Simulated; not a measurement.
# Equation of state of YCl3 and its gap

A database entry relaxed whole under r2SCAN (C2/m):

```yaml
crystal:
  lattice:
    - [3.46645, -5.98017, 0.01669]
    - [3.46645, 5.98017, 0.01669]
    - [-2.28320, 0.00000, 6.17717]
  atoms:
    - { symbol: Y, position: [0.83344, 0.16656, 0.00000] }
    - { symbol: Y, position: [0.16656, 0.83344, 0.00000] }
    - { symbol: Cl, position: [0.20816, 0.20816, 0.24152] }
    - { symbol: Cl, position: [0.79184, 0.79184, 0.75848] }
    - { symbol: Cl, position: [0.05740, 0.42256, 0.76278] }
    - { symbol: Cl, position: [0.57744, 0.94260, 0.23722] }
    - { symbol: Cl, position: [0.94260, 0.57744, 0.23722] }
    - { symbol: Cl, position: [0.42256, 0.05740, 0.76278] }
```

The cell was scaled uniformly, its shape held, and the atoms relaxed at each volume with plane-wave PAW DFT (r2SCAN, 500 eV, 6×6×4 Γ-centred mesh, fermi-dirac occupations of width 0.020 eV; no spin, no spin-orbit coupling). One row is withheld.

```json
{"volume (Å³/atom)": "30.146", "energy over the lowest (meV/atom)": "4.6", "pressure (GPa)": "0.79", "gap over mesh and path (eV)": "5.110"}
{"volume (Å³/atom)": "30.787", "energy over the lowest (meV/atom)": "2.0", "pressure (GPa)": "0.50", "gap over mesh and path (eV)": "5.179"}
{"volume (Å³/atom)": "31.429", "energy over the lowest (meV/atom)": "0.5", "pressure (GPa)": "0.24", "gap over mesh and path (eV)": "5.243"}
{"volume (Å³/atom)": "32.070", "energy over the lowest (meV/atom)": "0.0", "pressure (GPa)": "0.01", "gap over mesh and path (eV)": "5.299"}
{"volume (Å³/atom)": "32.711", "energy over the lowest (meV/atom)": "0.4", "pressure (GPa)": "-0.21", "gap over mesh and path (eV)": "5.344"}
{"volume (Å³/atom)": "33.353", "energy over the lowest (meV/atom)": "?", "pressure (GPa)": "?", "gap over mesh and path (eV)": "?"}
{"volume (Å³/atom)": "33.994", "energy over the lowest (meV/atom)": "3.7", "pressure (GPa)": "-0.58", "gap over mesh and path (eV)": "5.416"}
```

**Question.** Fit the pressures of the other rows to the third-order Birch-Murnaghan form.

**Answer.** With f = [(V₀/V)^(2/3) − 1]/2 and P = 3B₀f(1 + 2f)^(5/2)[1 + 3(B₀′ − 4)f/2], least squares gives V₀ = 32.09 Å³ an atom, B₀ = 11.3 GPa and B₀′ = 3.8; the rows miss the fit by less than 0.01 GPa. The slope of the energies differs from these pressures by less than 0.05 GPa.

**Question.** How does the gap move with volume?

**Answer.** A parabola in ln(V/V₀) through the other rows has the slope dE_g/d ln V = +2.5 eV at V₀, so by B₀ the gap moves by -223 meV a GPa at this fixed shape: it narrows under pressure.

**Question.** What does the withheld row hold?

**Answer.** The fit gives -0.41 GPa at 33.353 Å³; the run gave -0.40 GPa and 1.7 meV an atom. Its gap is 5.384 eV, against 5.384 eV from the parabola.

Caveats: the shape of the cell was held, so B₀ is an upper bound where the axes differ in stiffness; 0 K, fixed nuclei; the symmetry was kept, and this need not be the phase that is stable at 0 K; one mesh for all volumes; the slope of the gap can be off by tens of per cent, more where shallow d levels or spin-orbit coupling act on the edges; no dispersion correction, so weakly bound layers stand too far apart; pressure is positive in compression.

Run times: 8 timed runs behind this (inputs of 8 atoms) took 75 s to 2.8 min of wall time each (median 2.2 min), on 2 threads of Arm Neoverse V2. Launch command: `dft run input.yaml --threads 2 --pin off --max-ram 5632MiB --backend cpu --events-out ev --progress --plain --runs-dir out`. The hosts were shared with other jobs. The program was a development build.
